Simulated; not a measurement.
Here is a calculation.

File input.yaml:

```yaml
crystal:
  lattice:
    - [0.0, 3.189, 3.189]
    - [3.189, 0.0, 3.189]
    - [3.189, 3.189, 0.0]
  atoms:
    - { symbol: Ge, position: [0.0, 0.0, 0.0] }
    - { symbol: Mg, position: [0.75, 0.75, 0.75] }
    - { symbol: Mg, position: [0.25, 0.25, 0.25] }
kpoints:
  mp_grid: { grid: [7, 7, 7] }
  band_path:
    path:
      - [0.0, 0.0, 0.0]
      - [0.5, 0.0, 0.5]
      - [0.5, 0.25, 0.75]
      - [0.375, 0.375, 0.75]
      - [0.0, 0.0, 0.0]
      - [0.5, 0.5, 0.5]
      - [0.625, 0.25, 0.625]
      - [0.5, 0.25, 0.75]
    npoints: 12
scf:
  occupations: { method: fermi_dirac, width: 0.05 }
hamiltonian:
  xc: r2scan
  pseudopotentials: { kind: all_electron, lapw: { basis_error: 0.002 } }
output:
  forces: true
  stress: true
  eigenvalues: true
```

Potentials or basis: all-electron LAPW, scalar-relativistic.

Launch:

```console
$ dft run input.yaml --threads 2 --pin off --max-ram 6144MiB --backend cpu --events-out ev --progress --plain --runs-dir out
```

**Question.** Predict the pressure.

**Answer.** -0.3 GPa.

**Question.** What does it give for the band gap along the path?

**Answer.** 0.44 eV, indirect (least direct gap 1.64 eV).

**Question.** Predict the band gap on the k mesh.

**Answer.** 0.58 eV, indirect (least direct gap 1.64 eV).

Levels at the corners of the path, in eV from the valence-band top:
```csv
point,band 18,band 19,band 20,band 21,band 22,band 23,band 24,band 25
Γ,-10.15,0.00,0.00,0.00,1.64,3.17,3.17,3.17
X,-8.36,-4.62,-2.09,-2.09,0.44,0.98,8.65,8.65
W,-8.33,-3.73,-3.73,-2.76,3.11,4.23,4.28,4.28
K,-8.39,-4.17,-3.57,-1.74,1.08,3.56,6.62,6.71
Γ,-10.15,0.00,0.00,0.00,1.64,3.17,3.17,3.17
L,-8.85,-4.96,-0.76,-0.76,1.54,3.10,3.10,5.50
U,-8.39,-4.17,-3.57,-1.74,1.08,3.56,6.62,6.71
W,-8.33,-3.73,-3.73,-2.76,3.11,4.23,4.28,4.28
```

Caveat: the mesh misses the band edges, which the band path finds closer together. r2SCAN opens gaps a little over a GGA but as a rule still falls short of measured ones.

The r2SCAN band structure behind this (3 atoms in its input) took 6.1 s of wall time on 2 threads of AMD EPYC 7R43 (Zen 3), with a peak memory of 0.33 GiB. The host was shared, and the program was a development build.
